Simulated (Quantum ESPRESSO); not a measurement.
The system is CuO.

```
Cu O
1.0
     1.99097   -2.15355    0.00000
     1.99097    2.15355    0.00000
     0.00000    0.00000    5.15593
Cu O
2 2
Direct
  0.50000 0.00000 0.00000
  0.00000 0.50000 0.50000
  0.50000 0.50000 0.25000
  0.50000 0.50000 0.75000
```

Measurements of this composition are mostly on another form, of space group No. 15.

* Program: Quantum ESPRESSO 7.5
* Task: single point
* Functional: PBE
* Potentials or basis: SSSP 1.3 efficiency PBE
* Cutoff: 748 eV
* Density cutoff: 5987 eV
* k mesh: 9 × 9 × 5
* Occupations: fermi-dirac, width 0.05 eV
* Spin: no spin polarisation

On this cell: pressure 1.2 GPa; largest force under 0.003 eV/Å; band gap on the k mesh none (metal or under the smearing width).

The same run follows on a disturbed copy (atoms moved at random, drawn with an rms of 0.05 Å):

```
Cu O
1.0
     1.99097   -2.15355    0.00000
     1.99097    2.15355    0.00000
     0.00000    0.00000    5.15593
Cu O
2 2
Direct
  0.50139 0.99208 0.99690
  0.99817 0.48870 0.49358
  0.49427 0.50718 0.25213
  0.50850 0.50044 0.74135
```

Q: What does the disturbed cell give?

A: The energy (extrapolated to zero smearing) moves by +7.6 meV/atom; pressure 1.5 GPa; largest force 0.646 eV/Å; band gap on the k mesh none (metal or under the smearing width).

Forces in eV/Å, atoms in the order of the input:
```
Cu   0.292  0.315 -0.094
Cu   0.195  0.073  0.261
O   -0.183 -0.316 -0.533
O   -0.304 -0.072  0.365
```

Stress tensor (GPa, compression positive):
```
 1.98 -0.95 -0.96
-0.95  0.95  0.41
-0.96  0.41  1.46
```

Caveats: the run has no spin polarisation; semilocal functionals often make such compounds metallic where correlation or magnetic order opens a gap, which also shifts bond lengths.

Cost: of two timed runs behind this (PBE single point; inputs of 4 atoms), the shorter needed 99 s of wall time and the longer 4.4 min, on one thread of AMD EPYC 7R43 (Zen 3). Launch command: `OMP_NUM_THREADS=1 pw.x -in pw.in > pw.out`. The hosts were shared with other jobs, which can slow a run.
